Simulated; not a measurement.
**ZnO: random displacements**

The calculation used an electronic-structure code, DFT PBE, scalar-relativistic, plane waves, PAW. The runs took a 420 eV cutoff, a Γ-centred 12×12×6 mesh and Gaussian smearing (0.05 eV). No spin polarisation. Energies are free energies at this smearing, counted from the undisturbed cell; pressure is positive in compression.

Reference structure (as given, not relaxed at this level):

```
CELL_PARAMETERS angstrom
3.24940 0.00000 0.00000
-1.62470 2.81406 0.00000
0.00000 0.00000 5.20380
ATOMIC_POSITIONS crystal
Zn 0.33333 0.66667 0.00000
Zn 0.66667 0.33333 0.50000
O 0.33333 0.66667 0.38210
O 0.66667 0.33333 0.88210
```

The atoms are displaced (Å, in the unstrained cell):

| atom | ux | uy | uz |
| --- | --- | --- | --- |
| Zn1 | -0.046 | 0.077 | 0.011 |
| Zn2 | 0.053 | 0.014 | 0.061 |
| O3 | 0.027 | -0.081 | -0.056 |
| O4 | -0.034 | -0.010 | -0.017 |

The cell is not strained.

(1) What are the energy change, the stress and the forces?

Answers

(1) ΔE = 25.3 meV/atom; stress (xx, yy, zz, yz, xz, xy; compression positive) (3.12, 4.10, 10.24, -2.81, -0.47, 0.58) GPa; gap on the mesh 0.83 eV.
```
atom Fx (eV/Å) Fy Fz
 Zn1       0.07  -0.69  -0.02
 Zn2      -0.20  -0.39  -0.83
  O3       0.15   0.44   0.62
  O4      -0.02   0.64   0.23
```

Cost: 1 run of about 0.24 core-minutes, on AMD EPYC 9R45 (Zen 5) (shared hosts).